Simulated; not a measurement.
CaClF (started from an entry of an open crystallographic database) at its r2SCAN geometry, run at 3 levels of theory. No spin polarisation and no zero-point or thermal motion.

The LDA input:
```yaml
crystal:
  lattice:
    - [3.86712121, 0.0, 0.0]
    - [0.0, 3.86712121, 0.0]
    - [0.0, 0.0, 6.8726869167]
  atoms:
    - { symbol: Ca, position: [0.5, 0.0, 0.1932090552] }
    - { symbol: Ca, position: [0.0, 0.5, 0.8067909448] }
    - { symbol: Cl, position: [0.5, 0.0, 0.6465637723] }
    - { symbol: Cl, position: [0.0, 0.5, 0.3534362277] }
    - { symbol: F, position: [0.0, 0.0, 0.0] }
    - { symbol: F, position: [0.5, 0.5, 0.0] }
kpoints:
  mp_grid: { grid: [6, 6, 4] }
  band_path:
    path:
      - [0.0, 0.0, 0.0]
      - [0.0, 0.5, 0.0]
      - [0.5, 0.5, 0.0]
      - [0.0, 0.0, 0.5]
      - [0.0, 0.5, 0.5]
      - [0.5, 0.5, 0.5]
      - [-0.114583, -0.114583, 0.0]
    npoints: 1
hamiltonian:
  xc: lda
scf:
  occupations: { method: fixed }
  n_extra_bands: 5
output:
  forces: true
  stress: true
  eigenvalues: true
```

Main results, then, where recorded, the levels near the gap in eV from the Fermi energy (columns number the bands from 0), one row a point of the path (Γ, X, M, Z, R, A, M–Γ (0.77)):
```
Crystal: 6 atoms, lattice volume = 102.778 Å³
Symmetry: 16 space group operations
Space group: P4/nmm (ITA 129)
```
```
Basis set: ecut = 420 eV, 2039 PW (Γ)
Bands: 29, of which v1, the nominal top of the filled ones, is band 24 counted from 1 (23 counted from 0)
k-points: 30 of 144
Free energy (F): -7234.893064 eV
Fermi energy:    4.513189 eV
--- Forces (eV/Å), atoms counted from 1 ---
  atom   1  Ca      0.00000      0.00000    -0.20838
  atom   2  Ca      0.00000      0.00000      0.20838
  atom   3  Cl      0.00000      0.00000      0.02445
  atom   4  Cl      0.00000      0.00000    -0.02445
  atom   5  F       0.00000      0.00000      0.00000
  atom   6  F       0.00000      0.00000      0.00000
--- Stress (GPa, compression-positive) ---
       -4.983746       0.000000       0.000000
        0.000000      -4.983746       0.000000
        0.000000       0.000000      -4.732233
  P = ⅓ Tr σ = -4.8999 GPa (-48.999 kbar)
```
```tsv
band_21	band_22	band_23	band_24	band_25	band_26
-0.014	-0.014	-0.010	5.428	6.028	6.307
-0.599	-0.305	-0.305	6.441	6.441	6.879
-0.813	-0.628	-0.628	6.962	6.962	7.619
-0.665	-0.052	-0.052	5.926	6.358	6.955
-0.577	-0.102	-0.102	6.502	6.502	7.222
-0.813	-0.715	-0.715	7.380	7.380	7.548
-0.373	-0.088	0.006	5.880	6.449	6.531
```

LDA gives an indirect gap of 5.42 eV, from M–Γ (0.77 of the way from M) to Γ; the least direct gap is 5.44 eV at Γ. Least and direct gap differ so little that the kind isn't settled.

Question: Another run on the same cell gave
```
Basis set: ecut = 500 eV, 2589 PW (Γ)
Bands: 29, of which v1, the nominal top of the filled ones, is band 24 counted from 1 (23 counted from 0)
k-points: 12 of 32
hybrid outer 1: dexx = +8.499e-4 eV, tail = 8.70e-7 eV
hybrid outer 2: dexx = +3.501e-8 eV, tail = 1.70e-9 eV, Δε = 2.98e-4 eV, ΔF = 6.18e-4 eV/Å
Free energy (F): -7444.625371 eV
Fermi energy:    3.888274 eV
--- Forces (eV/Å), atoms counted from 1 ---
  atom   1  Ca      0.00000      0.00000    -0.03013
  atom   2  Ca      0.00000      0.00000      0.03013
  atom   3  Cl      0.00000      0.00000      0.00430
  atom   4  Cl      0.00000      0.00000    -0.00430
  atom   5  F       0.00000      0.00000      0.00000
  atom   6  F       0.00000      0.00000      0.00000
--- Stress (GPa, compression-positive) ---
       -0.204978       0.000000       0.000000
        0.000000      -0.204978       0.000000
        0.000000       0.000000      -0.227357
  P = ⅓ Tr σ = -0.2124 GPa (-2.124 kbar)
```
```tsv
band_21	band_22	band_23	band_24	band_25	band_26
-0.002	-0.002	0.000	7.163	8.055	8.123
-0.589	-0.283	-0.283	8.264	8.264	8.730
-0.800	-0.616	-0.616	8.852	8.852	9.552
-0.593	-0.033	-0.033	7.735	8.057	8.852
-0.572	-0.091	-0.091	8.320	8.320	9.097
-0.796	-0.719	-0.719	9.327	9.327	9.489
-0.335	-0.077	0.023	7.641	8.273	8.514
```
Which level of theory and mesh gave it?

Answer: It is r2SCANh, judged by the exchange loop and the size of the gap (a near hybrid could fit too), on 4×4×2; the blocks that differ from the first input, but for the band path:
```yaml
kpoints:
  mp_grid: { grid: [4, 4, 2] }
hamiltonian:
  xc: r2scanh
```
With r2SCANh the valence top lies at M–Γ (0.77 of the way from M) and the conduction bottom at Γ, 7.14 eV higher; the smallest vertical gap, at Γ, is 7.16 eV. The mean stress, -0.2 GPa, is small, and the program warns that its thresholds are loose for a hybrid's stress.

Question: In the first input these blocks are replaced (the band path and keys that only write files left aside):
```yaml
kpoints:
  mp_grid: { grid: [4, 4, 2] }
hamiltonian:
  xc: hse06
```
What comes out?

Answer:
```
Basis set: ecut = 420 eV, 2039 PW (Γ)
Bands: 29, of which v1, the nominal top of the filled ones, is band 24 counted from 1 (23 counted from 0)
k-points: 12 of 32
Exchange kernel: α = 0.2500, screened, ω = 0.2079 Å⁻¹, Wigner–Seitz truncation, v(0) = 1025.4407 eV·Å³, q-mesh 4×4×2
hybrid outer 1: dexx = +1.929e-2 eV, tail = 2.60e-5 eV
hybrid outer 2: dexx = +5.424e-7 eV, tail = 9.29e-9 eV, Δε = 1.82e-3 eV, ΔF = 8.73e-3 eV/Å
Free energy (F): -7425.830746 eV
Fermi energy:    3.802296 eV
--- Forces (eV/Å), atoms counted from 1 ---
  atom   1  Ca      0.00000      0.00000      0.00541
  atom   2  Ca      0.00000      0.00000    -0.00541
  atom   3  Cl      0.00000      0.00000    -0.04299
  atom   4  Cl      0.00000      0.00000      0.04299
  atom   5  F       0.00000      0.00000      0.00000
  atom   6  F       0.00000      0.00000      0.00000
--- Stress (GPa, compression-positive) ---
        0.907651       0.000000       0.000000
        0.000000       0.907651       0.000000
        0.000000       0.000000       0.864422
  P = ⅓ Tr σ = 0.8932 GPa (8.932 kbar)
```
```tsv
band_21	band_22	band_23	band_24	band_25	band_26
-0.033	0.000	0.000	7.296	7.894	8.275
-0.593	-0.297	-0.297	8.387	8.387	8.970
-0.834	-0.633	-0.633	9.043	9.043	9.786
-0.626	-0.026	-0.026	7.906	8.191	8.970
-0.577	-0.107	-0.107	8.425	8.425	9.336
-0.811	-0.754	-0.754	9.440	9.440	9.750
-0.340	-0.078	0.003	7.787	8.437	8.452
```
HSE06 gives an indirect gap of 7.29 eV, from M–Γ (0.77 of the way from M) to Γ; the least direct gap is 7.30 eV at Γ. Least and direct gap differ so little that the kind isn't settled. The mean pressure at these positions is +0.9 GPa, compression counted positive. The stress of a hybrid is loosely converged here.

The hybrids run on coarser meshes, which limits their stresses and small splittings of levels.

Totals of different functionals can't be compared.

Timing: 6 timed runs behind this (inputs of 6 atoms) took 2.1 to 21 s of wall time each (median 15 s), on 2 threads of AMD EPYC 7R13 (Zen 3), plus one NVIDIA H100 GPU for 2 of the runs. Among them: LDA single point, 2.1 s on 2 threads; HSE06 single point, 16 s on one NVIDIA H100 GPU, with 2 threads; r2SCANh single point, 20 s on one NVIDIA H100 GPU, with 2 threads; r2SCAN relaxation, 21 s on 2 threads. Launch command of the longest: `dft run input.yaml --threads 2 --pin off --max-ram 29491MiB --backend cpu --events-out ev --progress --plain --runs-dir out`. Each time covers all that its run computed. The hosts were shared, and the program was a development build.
